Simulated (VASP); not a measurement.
GaN: relaxation of cell and atoms with PBE

Crystal: GaN.

```
Ga N
1.0
     3.18000    0.00000    0.00000
    -1.59000    2.75396    0.00000
     0.00000    0.00000    5.16600
Ga N
2 2
Direct
  0.33333 0.66667 0.00000
  0.66667 0.33333 0.50000
  0.33333 0.66667 0.37500
  0.66667 0.33333 0.87500
```

```yaml
Program: VASP 6.6.1
Task: relaxation of cell and atoms
Functional: PBE
Potentials_or_basis: VASP PAW PBE potentials, release 64 (Ga_d, N)
Cutoff: 520 eV
k_mesh: 10 × 10 × 5
Occupations: gaussian, width 0.1 eV
Spin: no spin polarisation
Further_INCAR_settings: ALGO = Normal; EDIFF = 1e-06; IBRION = 2; EDIFFG = -0.01; NSW = 90; ISIF = 3
```

```
Relaxed volume                         : 11.76 Å³/atom
Relaxed cell                           : a = 3.218 Å, b = 3.218 Å, c = 5.244 Å, α = 90.00°, β = 90.00°, γ = 120.00°
Space group after relaxing (to 0.05 Å) : P6_3mc (No. 186)
Energy gained by relaxing              : 10.4 meV/atom
Ionic steps                            : 5
Pressure after relaxing                : 0.1 GPa
Largest force after relaxing           : 0.007 eV/Å
Band gap on the k mesh                 : 1.71 eV, direct
```

Forces on the atoms (eV/Å):
```
Ga   0.000  0.000 -0.007
Ga   0.000  0.000 -0.007
N    0.000  0.000  0.007
N    0.000  0.000  0.007
```

Step by step:
```csv
step,energy change (eV),largest force (eV/Å),pressure (GPa),volume (Å³)
1,0.0000,0.1346,7.31,45.24
2,-0.0114,0.0612,-5.47,48.71
3,-0.0416,0.0115,-0.03,47.06
4,-0.0416,0.0137,0.13,47.02
5,-0.0416,0.0074,0.10,47.02
```

Final structure:
```
Ga N
1.0
     3.21773    0.00000    0.00000
    -1.60887    2.78664    0.00000
     0.00000    0.00000    5.24434
Ga N
2 2
Direct
  0.33333 0.66667 0.99924
  0.66667 0.33333 0.49924
  0.33333 0.66667 0.37576
  0.66667 0.33333 0.87576
```

Levels at points of the mesh, in eV from the valence-band top:
| k point | band 14 | band 15 | band 16 | band 17 | band 18 | band 19 | band 20 | band 21 | band 22 |
| --- | --- | --- | --- | --- | --- | --- | --- | --- | --- |
| (0.00, 0.00, 0.00) | -1.00 | -1.00 | -0.04 | 0.00 | 0.00 | 1.71 | 4.07 | 9.02 | 9.73 |
| (0.50, 0.00, 0.00) | -5.19 | -4.07 | -2.64 | -2.12 | -0.96 | 4.98 | 5.37 | 5.97 | 8.34 |

Wall time 62 s on 1 thread of Intel(R) Xeon(R) Platinum 8488C (Sapphire Rapids), on a shared host, peak memory 0.18 GiB.

A hybrid or GW would open this gap; PBE tends to underestimate it. Zero-point motion and thermal expansion aren't in these numbers.
